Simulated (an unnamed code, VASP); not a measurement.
# W: VASP beside the unnamed code, part 2 of 2

Wanted: the spread between two codes on one cell, functional and k mesh. The structure shown is the start of the unnamed-code relaxation below; VASP solves that cell, so the two are compared at the walk's first step.

VASP 6.6.1 and the unnamed code.

So far: Starting point; the unnamed code: relaxation, PBE.

## Step 3: VASP: single point, PBE, start cell

Level of this step: PBE; plane waves and PAW (W) (VASP).

The same cell, functional, mesh and smearing now go to VASP, with its own data sets.

Lines of VASP's logs that name or quote its potential files are left out.

The input, INCAR:

```
SYSTEM = W
PREC = Accurate
ENCUT = 520
EDIFF = 1E-06
NELM = 120
ISMEAR = -1
SIGMA = 0.05
LREAL = .FALSE.
ALGO = Normal
GGA = PE
NBANDS = 40
LASPH = .TRUE.
LORBIT = 11
LWAVE = .FALSE.
LCHARG = .FALSE.
ISIF = 2
GGA_COMPAT = .FALSE.
KPAR = 2
```

The input, POSCAR:

```
W
1.0
    3.1646900000      0.0000000000      0.0000000000
    0.0000000000      3.1646900000      0.0000000000
    0.0000000000      0.0000000000     30.2411050000
W
10
Direct
    0.0000000000      0.0000000000      0.7354594020
    0.5000000000      0.5000000000      0.6831350905
    0.0000000000      0.0000000000      0.6308107789
    0.5000000000      0.5000000000      0.5784864673
    0.0000000000      0.0000000000      0.5261621558
    0.5000000000      0.5000000000      0.4738378442
    0.0000000000      0.0000000000      0.4215135327
    0.5000000000      0.5000000000      0.3691892211
    0.0000000000      0.0000000000      0.3168649095
    0.5000000000      0.5000000000      0.2645405980
```

The input, KPOINTS:

```
Automatic mesh
0
Gamma
10 10 1
0 0 0
```

PAW data sets: W (PBE family, release 64).

On the command line:

```bash
$ mpirun -np 2 vasp_std
```

Numbers of over 12 decimals in the logs are rounded to 6 here.

The log of the run:

```text
[banner, memory and clock lines left out]
running    2 mpi-ranks, on    1 nodes
 distrk:  each k-point on    1 cores,    2 groups
 distr:  one band on    1 cores,    1 groups

 POSCAR found type information on POSCAR W
 POSCAR found :  1 types and      10 ions
 LDA part: xc-table for (Slater+PW92), standard interpolation
 POSCAR, INCAR and KPOINTS ok, starting setup
 FFT: planning ... GRIDC
 FFT: planning ... GRID_SOFT
 FFT: planning ... GRID
 WAVECAR not read
 entering main loop
       N       E                     dE             d eps       ncg     rms          rms(c)
DAV:   1     0.290101337945E+03    0.29010E+03   -0.24094E+04  1688   0.125E+03
DAV:   2    -0.931440514168E+02   -0.38325E+03   -0.35889E+03  2160   0.295E+02
DAV:   3    -0.131170919941E+03   -0.38027E+02   -0.36125E+02  2312   0.783E+01
DAV:   4    -0.133767003554E+03   -0.25961E+01   -0.24760E+01  2696   0.179E+01
DAV:   5    -0.133882601015E+03   -0.11560E+00   -0.11156E+00  2600   0.341E+00    0.606E+01
DAV:   6    -0.163239798849E+03   -0.29357E+02   -0.20683E+02  3048   0.458E+01    0.362E+01
DAV:   7    -0.305754352940E+03   -0.14251E+03   -0.27695E+03  3064   0.140E+02    0.563E+01
DAV:   8    -0.164006740708E+03    0.14175E+03   -0.45110E+02  2464   0.948E+01    0.266E+01
DAV:   9    -0.132752508137E+03    0.31254E+02   -0.15851E+02  2632   0.401E+01    0.148E+01
DAV:  10    -0.126466592680E+03    0.62859E+01   -0.28329E+01  2872   0.158E+01    0.754E+00
DAV:  11    -0.126452175052E+03    0.14418E-01   -0.36754E+00  2608   0.696E+00    0.750E+00
DAV:  12    -0.126468894078E+03   -0.16719E-01   -0.27271E-01  2840   0.195E+00    0.725E+00
DAV:  13    -0.126056246877E+03    0.41265E+00   -0.12946E-01  2288   0.107E+00    0.609E+00
DAV:  14    -0.125381948469E+03    0.67430E+00   -0.50484E-01  2320   0.177E+00    0.401E+00
[...]
DAV:  28    -0.124865917569E+03    0.22237E-04   -0.83235E-05  2376   0.340E-02    0.874E-02
DAV:  29    -0.124865922703E+03   -0.51339E-05   -0.51865E-05  2712   0.234E-02    0.787E-02
DAV:  30    -0.124865864253E+03    0.58451E-04   -0.14679E-04  2416   0.389E-02    0.442E-02
DAV:  31    -0.124865862094E+03    0.21585E-05   -0.17916E-05  2416   0.157E-02    0.377E-02
DAV:  32    -0.124865863372E+03   -0.12783E-05   -0.10170E-06  1424   0.530E-03    0.269E-02
DAV:  33    -0.124865864865E+03   -0.14922E-05   -0.40383E-05  2016   0.157E-02    0.807E-03
DAV:  34    -0.124865866682E+03   -0.18172E-05   -0.48116E-06  1984   0.868E-03    0.826E-03
DAV:  35    -0.124865867118E+03   -0.43641E-06   -0.10935E-06  1400   0.517E-03
   1 F= -.12486587E+03 E0= -.12483265E+03  d E =-.664389E-01
```

From OUTCAR (step 3):

```text
ion  position               nearest neighbor table
   1  0.000  0.000  0.735-   2 2.74   2 2.74   2 2.74   2 2.74   3 3.16
   2  0.500  0.500  0.683-   1 2.74   1 2.74   1 2.74   1 2.74   3 2.74   3 2.74   3 2.74   3 2.74
                             4 3.16
   3  0.000  0.000  0.631-   4 2.74   4 2.74   4 2.74   4 2.74   2 2.74   2 2.74   2 2.74   2 2.74
                             5 3.16   1 3.16
   4  0.500  0.500  0.578-   5 2.74   5 2.74   5 2.74   5 2.74   3 2.74   3 2.74   3 2.74   3 2.74
                             6 3.16   2 3.16
   5  0.000  0.000  0.526-   4 2.74   4 2.74   4 2.74   4 2.74   6 2.74   6 2.74   6 2.74   6 2.74
                             3 3.16   7 3.16
   6  0.500  0.500  0.474-   7 2.74   7 2.74   7 2.74   7 2.74   5 2.74   5 2.74   5 2.74   5 2.74
                             8 3.16   4 3.16
   7  0.000  0.000  0.422-   6 2.74   6 2.74   6 2.74   6 2.74   8 2.74   8 2.74   8 2.74   8 2.74
                             5 3.16   9 3.16
   8  0.500  0.500  0.369-   7 2.74   7 2.74   7 2.74   7 2.74   9 2.74   9 2.74   9 2.74   9 2.74
                             6 3.16  10 3.16
   9  0.000  0.000  0.317-  10 2.74  10 2.74  10 2.74  10 2.74   8 2.74   8 2.74   8 2.74   8 2.74
                             7 3.16
  10  0.500  0.500  0.265-   9 2.74   9 2.74   9 2.74   9 2.74   8 3.16

  LATTYP: Found a simple tetragonal cell.
 ALAT       =     3.1646900000
 C/A-ratio  =     9.5557874547

 Subroutine GETGRP returns: Found 16 space group operations
 (whereof  8 operations were pure point group operations)

The static configuration has the point symmetry C_4v.
 The point group associated with its full space group is D_4h.

 Found     21 irreducible k-points:

   k-points           NKPTS =     21   k-points in BZ     NKDIM =     21   number of bands    NBANDS=     40

   dimension x,y,z NGX =    24 NGY =   24 NGZ =  240
   dimension x,y,z NGXF=    48 NGYF=   48 NGZF=  480

   ENCUT  =  520.0 eV  38.22 Ry    6.18 a.u.   5.88  5.88 56.23*2*pi/ulx,y,z

   NELECT =      60.0000    total number of electrons

 k-points in reciprocal lattice and weights: Automatic mesh
   0.00000000  0.00000000  0.00000000       0.010
   0.10000000  0.00000000  0.00000000       0.040
   0.20000000  0.00000000  0.00000000       0.040
   0.30000000  0.00000000  0.00000000       0.040
   0.40000000  0.00000000  0.00000000       0.040
   0.50000000  0.00000000  0.00000000       0.020
   0.10000000  0.10000000  0.00000000       0.040
   0.20000000  0.10000000  0.00000000       0.080
   0.30000000  0.10000000  0.00000000       0.080
[...]
0.50000000  0.40000000  0.00000000       0.040
   0.50000000  0.50000000  0.00000000       0.010

 average (electrostatic) potential at core
       1 -43.5242       2 -43.4696       3 -43.6025       4 -43.5562       5 -43.6428
       6 -43.6428       7 -43.5562       8 -43.6025       9 -43.4696      10 -43.5242

 E-fermi :   2.0987

 k-point     1 :       0.0000    0.0000    0.0000
  band No.  band energies     occupation
    ...
     28       1.7112      1.99914
     29       1.7112      1.99914
     30       1.8215      1.99222
     31       1.8275      1.99123
     32       1.8655      1.98135
     33       2.3081      0.02993
     34       2.3081      0.02993
     35       2.4088      0.00404
     36       2.5588      0.00020
     37       3.1660      0.00000
    ...

 k-point     2 :       0.1000    0.0000    0.0000
  band No.  band energies     occupation
    ...
     27       1.5204      1.99998
     28       1.7714      1.99714
     29       1.7931      1.99558
     30       1.7935      1.99554
     31       1.9166      1.94894
     32       2.1782      0.33919
     33       2.4566      0.00156
     34       2.4907      0.00079
     35       2.5100      0.00054
     36       2.8152      0.00000
    ...

 k-point     3 :       0.2000    0.0000    0.0000
  band No.  band energies     occupation
    ...
     25       0.9060      2.00000
     26       1.2954      2.00000
     27       1.3052      2.00000
     28       1.5710      1.99995
     29       1.6424      1.99978
     30       2.4108      0.00389
     31       2.4263      0.00285
     32       2.4395      0.00219
     33       2.4610      0.00143
     34       2.6929      0.00001
    ...

  Total       -7.1933012     -7.1933012     -4.8112688      0.0000000      0.0000000      0.0000000
  in kB      -38.0521169    -38.0521169    -25.4513136      0.0000000      0.0000000      0.0000000
  external PRESSURE =     -33.8518491 kB  Pullay stress =       0.0000000 kB

  energy-cutoff  :      520.00
  volume of cell :      302.87
      direct lattice vectors                 reciprocal lattice vectors
     3.164690000  0.000000000  0.000000000     0.315986716  0.000000000  0.000000000
     0.000000000  3.164690000  0.000000000     0.000000000  0.315986716  0.000000000
     0.000000000  0.000000000 30.241105000     0.000000000  0.000000000  0.033067575

 POSITION                                       TOTAL-FORCE (eV/Angst)
 -----------------------------------------------------------------------------------
      0.00000      0.00000     22.24110         0.000000      0.000000     -1.667790
      1.58234      1.58234     20.65876         0.000000     -0.000000      1.667627
      0.00000      0.00000     19.07641         0.000000      0.000000      0.115434
      1.58234      1.58234     17.49407         0.000000      0.000000     -0.106002
      0.00000      0.00000     15.91173        -0.000000     -0.000000      0.104242
      1.58234      1.58234     14.32938         0.000000      0.000000     -0.104242
      0.00000      0.00000     12.74704        -0.000000     -0.000000      0.106002
      1.58234      1.58234     11.16469         0.000000     -0.000000     -0.115434
      0.00000      0.00000      9.58234         0.000000      0.000000     -1.667627
      1.58234      1.58234      8.00000        -0.000000      0.000000      1.667790
 -----------------------------------------------------------------------------------
    total drift:                                0.000000     -0.000000      0.000000

  FREE ENERGIE OF THE ION-ELECTRON SYSTEM (eV)
  ---------------------------------------------------
  free  energy   TOTEN  =      -124.8658671182 eV

  energy  without entropy=     -124.7994281971  energy(sigma->0) =     -124.83264766

 total charge
# of ion       s       p       d       tot
------------------------------------------
    1        0.633   0.380   3.991   5.004
    2        0.684   0.685   4.147   5.516
    3        0.678   0.712   4.159   5.549
    4        0.677   0.720   4.168   5.566
    5        0.680   0.724   4.154   5.558
    6        0.680   0.724   4.154   5.558
    7        0.677   0.720   4.168   5.566
    8        0.678   0.712   4.159   5.549
    9        0.684   0.685   4.147   5.516
   10        0.633   0.380   3.991   5.004
--------------------------------------------------
tot          6.702   6.444  41.240  54.386

[... 3 further parts left out ...]
```

## Step 4: Differences

Known differences besides the potentials themselves: the data sets hold 140 valence electrons in the unnamed code (on its default PAW (the set named soft_2) files) and 60 in VASP; the cutoff is 420 eV in the unnamed code and 520 eV in VASP. Total energies have different zeros and are not compared.

Forces (eV/Å; atoms numbered as in POSCAR):

```csv
atom,"unnamed code x, y, z","VASP x, y, z"
W1,"0.000, 0.000, -1.441","0.000, 0.000, -1.668"
W2,"0.000, 0.000, 1.650","0.000, 0.000, 1.668"
W3,"0.000, 0.000, 0.124","0.000, 0.000, 0.115"
W4,"0.000, 0.000, -0.106","0.000, 0.000, -0.106"
W5,"0.000, 0.000, 0.103","0.000, 0.000, 0.104"
W6,"0.000, 0.000, -0.103","0.000, 0.000, -0.104"
W7,"0.000, 0.000, 0.106","0.000, 0.000, 0.106"
W8,"0.000, 0.000, -0.124","0.000, 0.000, -0.115"
W9,"0.000, 0.000, -1.650","0.000, 0.000, -1.668"
W10,"0.000, 0.000, 1.441","0.000, 0.000, 1.668"
```

The forces differ by 59 meV/Å r.m.s., which is 9.6 % of the r.m.s. force of 0.611 eV/Å (both taken over all components). Where the cell holds vacuum, a pressure given here is an average over it and none of the material.

## Step 5: Outcome

```json
{
 "r.m.s. force difference (single point, PBE, start cell)": "9.6 % of the r.m.s. force"
}
```

The r.m.s. force difference is 9.6 % of the r.m.s. force (single point, PBE, start cell), beyond the 3 % picked in this series as the mark of a large difference. The data sets hold unlike numbers of valence electrons (140 in the unnamed code and 60 in VASP), so part of the differences may come from the potentials. What causes the difference of the single point, PBE, start cell pair stays open here. How closely two codes agree says nothing of how well the functional describes the real material.

[Lines on the potential files, build, host, timing and source positions are cut from VASP's logs without a mark.]

[Logs are printed without paths, hosts, clocks, repeated set-up lines and the standing remarks that a program may print on its own settings, such as how far it seeks lower states.]

[Hosts, paths, dates, database ids (printed as entryN), source tags and the programs' standing remarks are cut or masked in the printed files.]

[VASP runs that did not converge can be left out without a line of their own.]
